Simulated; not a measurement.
InAgP2S6 — In-113 nuclear quadrupole resonance

Cell: a computed structure from the Materials Project (it need not be an observed phase).

Space group P-31c (No. 163); a = 6.2116, c = 13.5204 Å, γ = 120.00°.

| site | Wyckoff | site symmetry | x | y | z |
| --- | --- | --- | --- | --- | --- |
| In | 2a | 3.2 | 0.0000 | 0.0000 | 0.2500 |
| Ag | 2d | 3.2 | 0.6667 | 0.3333 | 0.2500 |
| P | 4f | 3.. | 0.6667 | 0.3333 | 0.6673 |
| S | 12i | 1 | 0.9711 | 0.3166 | 0.8748 |

One atom of each set is listed.

Method: Kohn–Sham DFT, PBE, plane waves and PAW, scalar-relativistic, 420 eV cutoff, Γ-centred 5×5×2 k-points, Fermi–Dirac smearing 0.02 eV.

In-113: I = 9/2, Q = 761.0 mb (year-2017 value). Static lattice, zero field.

**Question.** The simulated lines lie at 1.99, 3.98, 5.97, 7.95 MHz. What are |C_Q|, η and |V_zz| at In?

**Answer.** For I = 9/2 and η = 0 the lines are |C_Q|/24 times 1, 2, 3 and 4; η shifts the lowest up most. Here |C_Q| = 47.7 MHz, η = 0.00 and |V_zz| = 2.59 × 10²¹ V/m². The calculation gives V_zz negative; the lines don't show the sign. The site has 6 S at 2.66 Å.

An axis of threefold or higher order runs through In, so V_zz lies along it and η is zero.

The largest force is 0.4 eV/Å, so the atoms aren't at the calculated equilibrium and relaxing them would move these values. Without spin–orbit coupling (the program notes it for In) the gradients can shift by some per cent, and by up to a factor of two, as the program warns.

Hardware: 1 thread of Arm Neoverse V2 (aarch64; 8 cores open to the job, memory cap 2.5 GiB, no GPU), a shared host with a load of 0.4 a core. Wall time 35 s, CPU time 35 s, peak memory 0.91 GiB.
